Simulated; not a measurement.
# Li2Si2O5: further runs on the relaxed cell, part 2 of 4

This session takes Li2Si2O5 and sets out to measure the bulk modulus from energies at several volumes.

DFT PBE, scalar-relativistic, plane waves, PAW. The steps go on from the part before.

### 5 Point at V/V0 = 1.06

Input file input.yaml:

```yaml
crystal:
  lattice:
    - [3.0008515596, -7.5066435469, 0.0]
    - [3.0008515596, 7.5066435469, 0.0]
    - [0.0, 0.0, 4.9442261702]
  atoms:
    - { symbol: Li, position: [0.9057111962, 0.7904405554, 0.500875656] }
    - { symbol: Li, position: [0.0942888038, 0.2095594446, 0.500875656] }
    - { symbol: Li, position: [0.2095594446, 0.0942888038, 0.000875656] }
    - { symbol: Li, position: [0.7904405554, 0.9057111962, 0.000875656] }
    - { symbol: Si, position: [0.4930115686, 0.1965344311, 0.5093268201] }
    - { symbol: Si, position: [0.5069884314, 0.8034655689, 0.5093268201] }
    - { symbol: Si, position: [0.8034655689, 0.5069884314, 0.0093268201] }
    - { symbol: Si, position: [0.1965344311, 0.4930115686, 0.0093268201] }
    - { symbol: O, position: [0.24118357, 0.0966363432, 0.5983297289] }
    - { symbol: O, position: [0.75881643, 0.9033636568, 0.5983297289] }
    - { symbol: O, position: [0.9033636568, 0.75881643, 0.0983297289] }
    - { symbol: O, position: [0.0966363432, 0.24118357, 0.0983297289] }
    - { symbol: O, position: [0.7250709223, 0.4506767395, 0.6797775733] }
    - { symbol: O, position: [0.2749290777, 0.5493232605, 0.6797775733] }
    - { symbol: O, position: [0.5493232605, 0.2749290777, 0.1797775733] }
    - { symbol: O, position: [0.4506767395, 0.7250709223, 0.1797775733] }
    - { symbol: O, position: [0.5, 0.0, 0.5612204434] }
    - { symbol: O, position: [0.0, 0.5, 0.0612204434] }
basis:
  ecutwfc: 420
kpoints:
  mp_grid: { grid: [4, 4, 6] }
hamiltonian:
  xc: pbe
scf:
  occupations: { method: gaussian, width: 0.02 }
output:
  forces: true
  stress: true
  eigenvalues: true
relax:
  adjacent_minimum: "off"
  f_tol: 0.01
  max_steps: 30
  cell: { stress_tol: 0.1, fix: [volume] }
```

Command:

```sh
dft run input.yaml --threads 8 --pin off --max-ram 22528MiB --backend cpu --events-out ev --progress --plain --runs-dir out
```

Output (excerpt; [...] marks lines left out):

```text
[...]
relax step   8: F+E_penalty+E_count = -9058.73342062 eV  Δ(F+E_penalty+E_count) = -5.998e-5 eV  max|allowed force component| = 3.063e-3 eV/Å  Δτ_max = 0.0000 Å  P = -3.780 GPa  Ω = 222.750 Å³  fix = [volume]  reactions: volume -3.780 GPa  stress off target by 1.76e-2 GPa on what of the [...]
SCF converged after 4 iterations
Free energy (F): -9058.733421 eV
[...]
E sigma→0 (E₀):  -9058.733421 eV
[...]
    - { symbol: O, position: [0.27937905091815707, 0.5543534833451674, 0.6854682750987603] }
    - { symbol: O, position: [0.5543534833451674, 0.27937905091815707, 0.18546827509876024] }
    - { symbol: O, position: [0.44564651665483246, 0.7206209490818429, 0.18546827509876024] }
    - { symbol: O, position: [0.4999999999999999, 2.755329967067261e-17, 0.5580236849535256] }
    - { symbol: O, position: [2.773454282433297e-17, 0.4999999999999999, 0.05802368495352568] }
```

Run time: 46 s. Hardware: 8 threads of Arm Neoverse V1, shared host; peak memory 1.1 GiB.

### 6 Volume × 0.91

Input file input.yaml:

```yaml
crystal:
  lattice:
    - [2.8356571631, -7.2064633898, 0.0]
    - [2.8356571631, 7.2064633898, 0.0]
    - [0.0, 0.0, 4.6789484006]
  atoms:
    - { symbol: Li, position: [0.9053817121, 0.7907894892, 0.5063010671] }
    - { symbol: Li, position: [0.0946182879, 0.2092105108, 0.5063010671] }
    - { symbol: Li, position: [0.2092105108, 0.0946182879, 0.0063010671] }
    - { symbol: Li, position: [0.7907894892, 0.9053817121, 0.0063010671] }
    - { symbol: Si, position: [0.4914138423, 0.1960477828, 0.5061478388] }
    - { symbol: Si, position: [0.5085861577, 0.8039522172, 0.5061478388] }
    - { symbol: Si, position: [0.8039522172, 0.5085861577, 0.0061478388] }
    - { symbol: Si, position: [0.1960477828, 0.4914138423, 0.0061478388] }
    - { symbol: O, position: [0.2387576443, 0.0989134676, 0.6054852767] }
    - { symbol: O, position: [0.7612423557, 0.9010865324, 0.6054852767] }
    - { symbol: O, position: [0.9010865324, 0.7612423557, 0.1054852767] }
    - { symbol: O, position: [0.0989134676, 0.2387576443, 0.1054852767] }
    - { symbol: O, position: [0.7403263852, 0.464427686, 0.6631119592] }
    - { symbol: O, position: [0.2596736148, 0.535572314, 0.6631119592] }
    - { symbol: O, position: [0.535572314, 0.2596736148, 0.1631119592] }
    - { symbol: O, position: [0.464427686, 0.7403263852, 0.1631119592] }
    - { symbol: O, position: [0.5, 0.0, 0.5757477163] }
    - { symbol: O, position: [0.0, 0.5, 0.0757477163] }
basis:
  ecutwfc: 420
kpoints:
  mp_grid: { grid: [4, 4, 6] }
hamiltonian:
  xc: pbe
scf:
  occupations: { method: gaussian, width: 0.02 }
output:
  forces: true
  stress: true
  eigenvalues: true
relax:
  adjacent_minimum: "off"
  f_tol: 0.01
  max_steps: 30
  cell: { stress_tol: 0.1, fix: [volume] }
```

Command:

```sh
dft run input.yaml --threads 8 --pin off --max-ram 22528MiB --backend cpu --events-out ev --progress --plain --runs-dir out
```

Output (excerpt; [...] marks lines left out):

```text
[...]
relax step   7: F+E_penalty+E_count = -9058.42321309 eV  Δ(F+E_penalty+E_count) = +1.545e-4 eV  max|allowed force component| = 3.676e-3 eV/Å  Δτ_max = 0.0000 Å  P = +8.487 GPa  Ω = 191.229 Å³  fix = [volume]  reactions: volume +8.487 GPa  stress off target by 3.54e-2 GPa on what of the [...]
SCF converged after 5 iterations
Free energy (F): -9058.423213 eV
[...]
E sigma→0 (E₀):  -9058.423213 eV
[...]
    - { symbol: O, position: [0.7468419130855909, 0.4687537340124778, 0.65746305030232] }
    - { symbol: O, position: [0.2531580869144091, 0.5312462659875222, 0.65746305030232] }
    - { symbol: O, position: [0.5312462659875222, 0.2531580869144091, 0.15746305030232016] }
    - { symbol: O, position: [0.4687537340124778, 0.7468419130855909, 0.15746305030232016] }
    - { symbol: O, position: [0.5, -2.7755575615628914e-17, 0.5831022376619027] }
    - { symbol: O, position: [-2.7755575615628914e-17, 0.5, 0.0831022376619028] }
```

It took 34 s on 8 threads of Arm Neoverse V1, shared host; peak memory 0.93 GiB.

(Part 2 of 4 ends here.)
